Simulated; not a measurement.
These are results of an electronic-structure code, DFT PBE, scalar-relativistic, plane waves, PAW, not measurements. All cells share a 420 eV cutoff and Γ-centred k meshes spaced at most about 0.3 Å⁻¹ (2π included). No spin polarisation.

These are static total energies at zero pressure.

Task: Order these relaxed structures of BaMgF4 by energy, lowest first, with the energy over the lowest of them.
1.

```cif
data_structure
_symmetry_space_group_name_H-M 'Cmc2_1'
_symmetry_Int_Tables_number 36
_cell_length_a 4.1449
_cell_length_b 14.9094
_cell_length_c 5.9158
_cell_angle_alpha 90.000
_cell_angle_beta 90.000
_cell_angle_gamma 90.000
_cell_volume 365.59
loop_
_atom_site_label
_atom_site_type_symbol
_atom_site_symmetry_multiplicity
_atom_site_Wyckoff_symbol
_atom_site_fract_x
_atom_site_fract_y
_atom_site_fract_z
_atom_site_occupancy
Ba1 Ba 4 a 0.00000 0.84847 0.95637 1
Mg1 Mg 4 a 0.50000 0.91663 0.50008 1
F1 F 4 a 0.50000 0.80398 0.68829 1
F2 F 4 a 0.50000 0.83923 0.22971 1
F3 F 4 a 0.50000 0.97179 0.81906 1
F4 F 4 a 0.00000 0.92070 0.51569 1
```

2.

```cif
data_structure
_symmetry_space_group_name_H-M 'Cm'
_symmetry_Int_Tables_number 8
_cell_length_a 9.4834
_cell_length_b 4.0438
_cell_length_c 6.2921
_cell_angle_alpha 90.000
_cell_angle_beta 115.092
_cell_angle_gamma 90.000
_cell_volume 218.52
loop_
_atom_site_label
_atom_site_type_symbol
_atom_site_symmetry_multiplicity
_atom_site_Wyckoff_symbol
_atom_site_fract_x
_atom_site_fract_y
_atom_site_fract_z
_atom_site_occupancy
Ba1 Ba 2 a 0.80108 0.00000 0.41604 1
Mg1 Mg 2 a 0.75801 0.50000 0.82639 1
F1 F 2 a 0.76796 0.00000 0.83026 1
F2 F 2 a 0.92027 0.50000 0.71377 1
F3 F 2 a 0.77310 0.50000 0.14030 1
F4 F 2 a 0.60059 0.50000 0.49807 1
```

Result: 1 (0 meV/atom), 2 (104 meV/atom). Forms: cell 1 Cmc2_1; cell 2 Cm. Counting F atoms around Ba and Mg (those within 1.25 times the shortest such distance or 1.15 times the sum of covalent radii): cell 1 has Ba 9, Mg 6; cell 2 has Ba 8, Mg 5. Origin: cell 1, reached from a measured cell (COD), among other starts; cell 2, invented.

Cells relaxed within their symmetry can be saddle points. Some structure types and database cells were kept out of the candidates from the start, so a known form may be missing.
